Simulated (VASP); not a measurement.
# TiSe2 in VASP: further runs

Runs on TiSe2. Level: LDA. Tasks: single point.

The COD entry that gives the cell may itself be a prediction, so a difference from it is no test against experiment.

Everything below comes from runs of VASP 6.6.1. Logs are shortened: lines on timing, memory, paths and dates and some standing lists are left out, and cuts for length are marked.

### 1 The slab as given

The cell holds a slab with vacuum, 3 atoms: a = 3.536 Å, b = 3.536 Å, c = 15.064 Å, α = 90.00°, β = 90.00°, γ = 120.00°.

### 2 Single point, LDA

INCAR reads:

```
PREC = Accurate ; ENCUT = 400
EDIFF = 0.001 ; ISMEAR = 0
SIGMA = 0.05 ; LREAL = F
LASPH = T ; NELM = 120
ALGO = Normal ; ISIF = 2
LWAVE = F ; LCHARG = F
LDIPOL = T ; IDIPOL = 3
DIPOL = 0.5 0.5 0.500 ; GGA = CA
NBANDS = 23 ; LVHAR = T
LVACPOTAV = T
```

KPOINTS reads:

```
Automatic mesh
0
Gamma
  7 7 1
```

POSCAR reads:

```
TiSe2
1.0
    3.5360000000      0.0000000000      0.0000000000
   -1.7680000000      3.0622658300      0.0000000000
    0.0000000000      0.0000000000     15.0644416000
Se Ti
2 1
Direct
    0.6666666667      0.3333333333      0.3982889084
    0.3333333333      0.6666666667      0.6017110916
    0.0000000000      0.0000000000      0.5000000000
```

Potentials or basis: VASP PAW LDA potentials, release 64 (Se, Ti_sv).

On the command line:

```console
cat potpaw_LDA.64/Se/POTCAR potpaw_LDA.64/Ti_sv/POTCAR > POTCAR
mpirun -np 1 vasp_std > vasp.out
```

OUTCAR:

```text
PREC = Accurate
   ENCUT = 400
   EDIFF = 0.001
   ISMEAR = 0
   LREAL = F
   LASPH = T
   NELM = 120
   ISIF = 2
   GGA = CA

 Found      8 irreducible k-points:

 Following reciprocal coordinates:
            Coordinates               Weight
  0.000000  0.000000  0.000000      1.000000
  0.142857  0.000000  0.000000      6.000000
  0.285714  0.000000  0.000000      6.000000
  0.428571  0.000000  0.000000      6.000000
  0.142857  0.142857  0.000000      6.000000
  0.285714  0.142857  0.000000     12.000000
   k-points           NKPTS =      8   k-points in BZ     NKDIM =      8   number of bands    NBANDS=     23
   number of dos      NEDOS =    301   number of ions     NIONS =      3
   total plane-waves  NPLWV =  56448
   dimension x,y,z NGX =    24 NGY =   24 NGZ =   98
   dimension x,y,z NGXF=    48 NGYF=   48 NGZF=  196
   ions per type =               2   1
   NGX,Y,Z   is equivalent  to a cutoff of  11.28, 11.28, 10.81 a.u.
   NGXF,Y,Z  is equivalent  to a cutoff of  22.57, 22.57, 21.63 a.u.
 SYSTEM =  unknown system
   PREC   = accura    normal or accurate (medium, high low for compatibility)
   ISTART =      0    job   : 0-new  1-cont  2-samecut
   ICHARG =      2    charge: 1-file 2-atom 10-const
   ISPIN  =      1    spin polarized calculation?
   LNONCOLLINEAR =      F non collinear calculations
   LSORBIT =      F    spin-orbit coupling
   LASPH  =      T    aspherical Exc in radial PAW
   ENCUT  =  400.0 eV  29.40 Ry    5.42 a.u.   5.77  5.77 24.57*2*pi/ulx,y,z
   NELM   =    120;   NELMIN=  2; NELMDL= -5     # of ELM steps
   EDIFF  = 0.1E-02   stopping-criterion for ELM
   LREAL  =      F    real-space projection
   EDIFFG = 0.1E-01   stopping-criterion for IOM
   NSW    =      0    number of steps for IOM
   IBRION =     -1    ionic relax: 0-MD 1-quasi-New 2-CG
   NFREE  =      0    steps in history (QN), initial steepest desc. (CG)
   ISIF   =      2    stress and relaxation
   ISYM   =      2    0-nonsym 1-usesym 2-fastsym
   POTIM  = 0.5000    time-step for ionic-motion
   TEBEG  =    0.0;   TEEND  =   0.0 temperature during run
   PSTRESS=    0.0 pullay stress
   NELECT =      24.0000    total number of electrons
   NUPDOWN=      -1.0000    fix difference up-down
   EMIN   =  10.00;   EMAX   =-10.00  energy-range for DOS
   EFERMI =   0.00;   METHOD = LEGACY
   ISMEAR =     0;   SIGMA  =   0.05  broadening in eV -4-tet -1-fermi 0-gaus
   EFERMI_NEDOS =   21; number of points for ismear=-14 and -15
   IALGO  =     38    algorithm
   IMIX   =      4    mixing-type and parameters
     AMIX     =   0.40;   BMIX     =  1.00
     AMIX_MAG =   1.60;   BMIX_MAG =  1.00
  volume/ion in A,a.u.               =      54.37       366.93
  Fermi-wavevector in a.u.,A,eV,Ry     =   0.864256  1.633207 10.162720  0.746939
  Thomas-Fermi vector in A             =   1.982326
   LORBIT       =      0    0 simple, 1 ext, 2 COOP (PROOUT), +10 PAW based schemes
   GGA     = CA    functional components
   LHFCALC =     F    Hartree Fock is set to
   AEXX    =    0.0000 exact exchange contribution
   IVDW    =     0    specifies the selected vdW correction
   LEPSILON=     F    determine dielectric tensor
   LRPA    =     F    only Hartree local field effects (RPA)
 non-spin polarized calculation
 Gauss-broadening in eV      SIGMA  =   0.05
  energy-cutoff  :      400.00
  volume of cell :      163.12
 maximum number of plane-waves:      2972
 NGX is ok and might be reduce to    24
   NGX = 11   NGY = 11   NGZ = 49

 number of electron      24.0000013 magnetization

 dipolmoment           0.000000      0.000000      0.000000 electrons x Angstroem

 Free energy of the ion-electron system (eV)
  ---------------------------------------------------
  ext. energy  EPLUGINS =         0.00000000
  ---------------------------------------------------
  free energy    TOTEN  =       -20.07077322 eV

  energy without entropy =      -20.06762501  energy(sigma->0) =      -20.06919912

 E-fermi :  -1.6643     XC(G=0):  -5.0661

 val. band max:       -2.0580558234   @ k =   0.1429   0.0000   0.0000
 cond. band min:      -1.6490417469   @ k =   0.4286   0.0000   0.0000
 fundamental gap:      0.4090140765
 Fermi energy:        -1.6642702567

 k-point     1 :       0.0000    0.0000    0.0000
  band No.  band energies     occupation
      1     -58.5473      2.00000
      2     -35.1770      2.00000
      3     -35.1489      2.00000
      4     -35.1489      2.00000
      5     -15.2556      2.00000
      6     -14.3059      2.00000
[... 15 lines left out ...]
     22       6.3414      0.00000
     23       7.1405      0.00000

 k-point     2 :       0.1429    0.0000    0.0000
  band No.  band energies     occupation
      1     -58.5460      2.00000
      2     -35.1733      2.00000
      3     -35.1662      2.00000
      4     -35.1528      2.00000
      5     -15.0464      2.00000
      6     -14.2135      2.00000
[... 15 lines left out ...]
     22       6.8627      0.00000
     23       7.0957      0.00000

 k-point     3 :       0.2857    0.0000    0.0000
  band No.  band energies     occupation
      1     -58.5426      2.00000
      2     -35.2051      2.00000
      3     -35.1647      2.00000
      4     -35.1616      2.00000
      5     -14.5127      2.00000
      6     -13.9926      2.00000
[... 15 lines left out ...]
     22       6.2805      0.00000
     23       7.0727      0.00000

 k-point     4 :       0.4286    0.0000    0.0000
  band No.  band energies     occupation
      1     -58.5399      2.00000
      2     -35.2360      2.00000
      3     -35.1687      2.00000
      4     -35.1580      2.00000
      5     -13.9881      2.00000
      6     -13.8021      2.00000
[... 15 lines left out ...]
     22       6.7451      0.00000
     23       7.2517      0.00000

 k-point     5 :       0.1429    0.1429    0.0000
  band No.  band energies     occupation
      1     -58.5436      2.00000
      2     -35.1918      2.00000
      3     -35.1675      2.00000
      4     -35.1613      2.00000
      5     -14.6723      2.00000
      6     -14.0560      2.00000
[... 15 lines left out ...]
     22       6.9463      0.00000
     23       7.0749      0.00000

 k-point     6 :       0.2857    0.1429    0.0000
  band No.  band energies     occupation
      1     -58.5405      2.00000
      2     -35.2215      2.00000
      3     -35.1748      2.00000
      4     -35.1594      2.00000
      5     -14.1232      2.00000
      6     -13.8455      2.00000
[... 15 lines left out ...]
     22       6.8988      0.00000
     23       7.3620      0.00000

 [... further k-points ...]
[... 5 lines left out ...]
  --------------------------------------------------------------------------------------
  -------------------------------------------------------------------------------------
  Total       -1.9580865     -1.9580865     -0.4888573      0.0000000      0.0000000      0.0000000
  in kB      -19.2324351    -19.2324351     -4.8015834      0.0000000      0.0000000      0.0000000
  external PRESSURE =     -14.4221512 kB  Pullay stress =       0.0000000 kB

 VOLUME and BASIS-vectors are now :
 -----------------------------------------------------------------------------
  energy-cutoff  :      400.00
  volume of cell :      163.12
      direct lattice vectors                 reciprocal lattice vectors
     3.536000000  0.000000000  0.000000000     0.282805430  0.163277791  0.000000000
    -1.768000000  3.062265830  0.000000000     0.000000000  0.326555582  0.000000000
     0.000000000  0.000000000 15.064441600     0.000000000  0.000000000  0.066381485

 POSITION                                       TOTAL-FORCE (eV/Angst)
 -----------------------------------------------------------------------------------
      1.76800      1.02076      6.00000        -0.000000     -0.000000      0.352627
     -0.00000      2.04151      9.06444         0.000000      0.000000     -0.352627
      0.00000      0.00000      7.53222        -0.000000      0.000000      0.000000
 -----------------------------------------------------------------------------------
    total drift:                               -0.000000      0.000000      0.000000

  FREE ENERGIE OF THE ION-ELECTRON SYSTEM (eV)
  ---------------------------------------------------
  free  energy   TOTEN  =       -20.0707732247 eV

  energy  without entropy=      -20.0676250140  energy(sigma->0) =      -20.06919912
```

Wall time 13 s (1 thread of Intel Xeon 6975P-C (Granite Rapids), shared host); peak memory 0.18 GiB.

These settings aren't checked as converged: the numbers below hold their error.

What came out:

| Quantity | Value |
| --- | --- |
| Free energy | -20.0708 eV |
| Largest force | 0.353 eV/Å |
| Band gap on the k mesh | none (metal or under the smearing width) |

### 3 Single point, LDA

This run uses another cell than the first one, of 76.03 Å³/atom, 1.398 times its volume.

INCAR, as its differences from that of step 2:

```diff
@@ -1,3 +1,3 @@
 PREC = Accurate ; ENCUT = 400
-EDIFF = 0.001 ; ISMEAR = 0
+EDIFF = 1E-7 ; ISMEAR = 0
 SIGMA = 0.05 ; LREAL = F
```

KPOINTS reads:

```
Automatic mesh
0
Gamma
  6 6 1
```

POSCAR reads:

```
TiSe2
1.0
    3.5360000000      0.0000000000      0.0000000000
   -1.7680000000      3.0622658300      0.0000000000
    0.0000000000      0.0000000000     21.0644416000
Se Ti
2 1
Direct
    0.6666666667      0.3333333333      0.4272603172
    0.3333333333      0.6666666667      0.5727396828
    0.0000000000      0.0000000000      0.5000000000
```

Potentials or basis: VASP PAW LDA potentials, release 64 (Se, Ti_sv).

On the command line:

```console
cat potpaw_LDA.64/Se/POTCAR potpaw_LDA.64/Ti_sv/POTCAR > POTCAR
mpirun -np 1 vasp_std > vasp.out
```

OUTCAR:

```text
PREC = Accurate
   ENCUT = 400
   EDIFF = 1E-7
   ISMEAR = 0
   LREAL = F
   LASPH = T
   NELM = 120
   ISIF = 2
   GGA = CA

 Found      7 irreducible k-points:

 Following reciprocal coordinates:
            Coordinates               Weight
  0.000000  0.000000  0.000000      1.000000
  0.166667  0.000000  0.000000      6.000000
  0.333333 -0.000000  0.000000      6.000000
  0.500000  0.000000  0.000000      3.000000
  0.166667  0.166667  0.000000      6.000000
  0.333333  0.166667  0.000000     12.000000
   k-points           NKPTS =      7   k-points in BZ     NKDIM =      7   number of bands    NBANDS=     23
   number of dos      NEDOS =    301   number of ions     NIONS =      3
   total plane-waves  NPLWV =  80640
   dimension x,y,z NGX =    24 NGY =   24 NGZ =  140
   dimension x,y,z NGXF=    48 NGYF=   48 NGZF=  280
   ions per type =               2   1
   NGX,Y,Z   is equivalent  to a cutoff of  11.28, 11.28, 11.05 a.u.
   NGXF,Y,Z  is equivalent  to a cutoff of  22.57, 22.57, 22.10 a.u.
 SYSTEM =  unknown system
   PREC   = accura    normal or accurate (medium, high low for compatibility)
   ISTART =      0    job   : 0-new  1-cont  2-samecut
   ICHARG =      2    charge: 1-file 2-atom 10-const
   ISPIN  =      1    spin polarized calculation?
   LNONCOLLINEAR =      F non collinear calculations
   LSORBIT =      F    spin-orbit coupling
   LASPH  =      T    aspherical Exc in radial PAW
   ENCUT  =  400.0 eV  29.40 Ry    5.42 a.u.   5.77  5.77 34.35*2*pi/ulx,y,z
   NELM   =    120;   NELMIN=  2; NELMDL= -5     # of ELM steps
   EDIFF  = 0.1E-06   stopping-criterion for ELM
   LREAL  =      F    real-space projection
   EDIFFG = 0.1E-05   stopping-criterion for IOM
   NSW    =      0    number of steps for IOM
   IBRION =     -1    ionic relax: 0-MD 1-quasi-New 2-CG
   NFREE  =      0    steps in history (QN), initial steepest desc. (CG)
   ISIF   =      2    stress and relaxation
   ISYM   =      2    0-nonsym 1-usesym 2-fastsym
   POTIM  = 0.5000    time-step for ionic-motion
   TEBEG  =    0.0;   TEEND  =   0.0 temperature during run
   PSTRESS=    0.0 pullay stress
   NELECT =      24.0000    total number of electrons
   NUPDOWN=      -1.0000    fix difference up-down
   EMIN   =  10.00;   EMAX   =-10.00  energy-range for DOS
   EFERMI =   0.00;   METHOD = LEGACY
   ISMEAR =     0;   SIGMA  =   0.05  broadening in eV -4-tet -1-fermi 0-gaus
   EFERMI_NEDOS =   21; number of points for ismear=-14 and -15
   IALGO  =     38    algorithm
   IMIX   =      4    mixing-type and parameters
     AMIX     =   0.40;   BMIX     =  1.00
     AMIX_MAG =   1.60;   BMIX_MAG =  1.00
  volume/ion in A,a.u.               =      76.03       513.07
  Fermi-wavevector in a.u.,A,eV,Ry     =   0.772877  1.460525  8.127282  0.597338
  Thomas-Fermi vector in A             =   1.874602
   LORBIT       =      0    0 simple, 1 ext, 2 COOP (PROOUT), +10 PAW based schemes
   GGA     = CA    functional components
   LHFCALC =     F    Hartree Fock is set to
   AEXX    =    0.0000 exact exchange contribution
   IVDW    =     0    specifies the selected vdW correction
   LEPSILON=     F    determine dielectric tensor
   LRPA    =     F    only Hartree local field effects (RPA)
 non-spin polarized calculation
 Gauss-broadening in eV      SIGMA  =   0.05
  energy-cutoff  :      400.00
  volume of cell :      228.09
 maximum number of plane-waves:      4158
 NGX is ok and might be reduce to    24
   NGX = 11   NGY = 11   NGZ = 69

 dipolmoment           0.000000      0.000000      0.000000 electrons x Angstroem

 number of electron      24.0000009 magnetization

 dipolmoment           0.000000      0.000000     -0.000000 electrons x Angstroem

 Free energy of the ion-electron system (eV)
  ---------------------------------------------------
  ext. energy  EPLUGINS =         0.00000000
  ---------------------------------------------------
  free energy    TOTEN  =       -20.06563846 eV

  energy without entropy =      -20.06348573  energy(sigma->0) =      -20.06456209

 E-fermi :  -2.6988     XC(G=0):  -3.4420

 val. band max:       -2.7139826672   @ k =   0.5000   0.0000   0.0000
 cond. band min:      -2.5738863329   @ k =   0.3333  -0.0000   0.0000
 fundamental gap:      0.1400963343
 Fermi energy:        -2.6987941110

 k-point     1 :       0.0000    0.0000    0.0000
  band No.  band energies     occupation
      1     -59.5691      2.00000
      2     -36.1980      2.00000
      3     -36.1718      2.00000
      4     -36.1718      2.00000
      5     -16.3064      2.00000
      6     -15.3587      2.00000
[... 15 lines left out ...]
     22       4.2183      0.00000
     23       4.2556      0.00000

 k-point     2 :       0.1667    0.0000    0.0000
  band No.  band energies     occupation
      1     -59.5671      2.00000
      2     -36.1952      2.00000
      3     -36.1927      2.00000
      4     -36.1770      2.00000
      5     -16.0252      2.00000
      6     -15.2350      2.00000
[... 15 lines left out ...]
     22       4.6171      0.00000
     23       5.0486      0.00000

 k-point     3 :       0.3333   -0.0000    0.0000
  band No.  band energies     occupation
      1     -59.5632      2.00000
      2     -36.2408      2.00000
      3     -36.1874      2.00000
      4     -36.1829      2.00000
      5     -15.3630      2.00000
      6     -14.9678      2.00000
[... 15 lines left out ...]
     22       5.0164      0.00000
     23       5.4892      0.00000

 k-point     4 :       0.5000    0.0000    0.0000
  band No.  band energies     occupation
      1     -59.5611      2.00000
      2     -36.2635      2.00000
      3     -36.1926      2.00000
      4     -36.1779      2.00000
      5     -14.9506      2.00000
      6     -14.8264      2.00000
[... 15 lines left out ...]
     22       6.1267      0.00000
     23       6.3757      0.00000

 k-point     5 :       0.1667    0.1667    0.0000
  band No.  band energies     occupation
      1     -59.5641      2.00000
      2     -36.2249      2.00000
      3     -36.1899      2.00000
      4     -36.1849      2.00000
      5     -15.5469      2.00000
      6     -15.0375      2.00000
[... 15 lines left out ...]
     22       5.6430      0.00000
     23       5.8622      0.00000

 k-point     6 :       0.3333    0.1667    0.0000
  band No.  band energies     occupation
      1     -59.5611      2.00000
      2     -36.2515      2.00000
      3     -36.2047      2.00000
      4     -36.1780      2.00000
      5     -14.9672      2.00000
      6     -14.8254      2.00000
[... 15 lines left out ...]
     22       6.0773      0.00000
     23       6.3278      0.00000

 [... further k-points ...]
[... 5 lines left out ...]
  --------------------------------------------------------------------------------------
  -------------------------------------------------------------------------------------
  Total       -2.1913595     -2.1913595     -1.0958329      0.0000000      0.0000000      0.0000000
  in kB      -15.3928526    -15.3928526     -7.6975023      0.0000000      0.0000000      0.0000000
  external PRESSURE =     -12.8277358 kB  Pullay stress =       0.0000000 kB

 VOLUME and BASIS-vectors are now :
 -----------------------------------------------------------------------------
  energy-cutoff  :      400.00
  volume of cell :      228.09
      direct lattice vectors                 reciprocal lattice vectors
     3.536000000  0.000000000  0.000000000     0.282805430  0.163277791  0.000000000
    -1.768000000  3.062265830  0.000000000     0.000000000  0.326555582  0.000000000
     0.000000000  0.000000000 21.064441600     0.000000000  0.000000000  0.047473369

 POSITION                                       TOTAL-FORCE (eV/Angst)
 -----------------------------------------------------------------------------------
      1.76800      1.02076      9.00000         0.000000      0.000000      0.330216
     -0.00000      2.04151     12.06444        -0.000000      0.000000     -0.330216
      0.00000      0.00000     10.53222         0.000000      0.000000      0.000000
 -----------------------------------------------------------------------------------
    total drift:                               -0.000000     -0.000000      0.000000

  FREE ENERGIE OF THE ION-ELECTRON SYSTEM (eV)
  ---------------------------------------------------
  free  energy   TOTEN  =       -20.0656384605 eV

  energy  without entropy=      -20.0634857263  energy(sigma->0) =      -20.06456209

 vacuum level on the upper side and lower side of the slab         2.936         2.936
```

OSZICAR:

```text
N       E                     dE             d eps       ncg     rms          rms(c)
DAV:   1     0.158092934270E+03    0.15809E+03   -0.97439E+03   378   0.687E+02
DAV:   2     0.512894873619E+00   -0.15758E+03   -0.15162E+03   395   0.201E+02
DAV:   3    -0.219984653070E+02   -0.22511E+02   -0.22323E+02   533   0.658E+01
[... 18 lines left out ...]
DAV:  22    -0.200656364424E+02   -0.15698E-05   -0.37742E-08   299   0.606E-04    0.384E-04
DAV:  23    -0.200656377502E+02   -0.13078E-05   -0.20242E-08   307   0.491E-04    0.156E-04
DAV:  24    -0.200656382692E+02   -0.51902E-06   -0.60002E-09   271   0.265E-04    0.166E-04
DAV:  25    -0.200656384276E+02   -0.15837E-06   -0.19985E-09   254   0.181E-04    0.674E-05
DAV:  26    -0.200656384605E+02   -0.32886E-07   -0.36918E-10   238   0.725E-05
   1 F= -.20065638E+02 E0= -.20064562E+02  d E =-.215273E-02
```

Run time: 29 s. Hardware: 1 thread of Intel Xeon 6975P-C (Granite Rapids), shared host; peak memory 0.21 GiB.

The run converged, but some of its settings lie outside the range that counts as converged, so its numbers aren't taken as properties of the slab.

Results:

```yaml
Free_energy: -20.0656 eV
Largest_force: 0.330 eV/Å
Band_gap_on_the_k_mesh: none (metal or under the smearing width)
Work_function_of_the_upper_face: 5.63 eV
Work_function_of_the_lower_face: 5.63 eV
```
